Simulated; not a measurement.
**Axial (c/a) deformation path in HCl**

Level of theory: DFT PBEsol, scalar-relativistic, plane waves, PAW. Settings: plane waves to 420 eV, k-mesh 8×8×8 (Γ-centred), Gaussian smearing 0.05 eV. No spin polarisation. Energies are free energies at this smearing, counted from the undisturbed cell; pressure is positive in compression.

Zero of the scan (as given, not relaxed at this level; it stands at 0.4 GPa, and it needn't be the usual structure):

```
CELL_PARAMETERS angstrom
-2.12537 2.87418 2.17190
2.12537 -2.87418 2.17190
2.12537 2.87418 -2.17190
ATOMIC_POSITIONS crystal
H 0.68652 0.68652 0.00000
Cl 0.98148 0.98148 0.00000
```

The cell holds molecules and no dispersion correction was added, so their binding is poorly described.

At fixed volume and fractional coordinates, lengths along (0.000, 0.000, 1.000) are scaled against those across it; ρ is that ratio over its starting value.

```tsv
ρ	ΔE (meV/atom)
0.800	391.0
0.850	206.6
0.920	59.4
0.960	18.1
1.000	0.0
1.050	3.0
1.100	27.9
1.200	122.0
1.300	251.6
```

**Question.** Predict the gap on the mesh (eV) at each point.

**Answer.**
| ρ | gap on the mesh (eV) |
| --- | --- |
| 0.800 | 6.19 |
| 0.850 | 5.90 |
| 0.920 | 5.52 |
| 0.960 | 5.32 |
| 1.000 | 5.12 |
| 1.050 | 4.86 |
| 1.100 | 4.61 |
| 1.200 | 4.11 |
| 1.300 | 3.61 |

Cost: 9 runs of about 1 core-minutes in all, on Arm Neoverse N1 (shared hosts).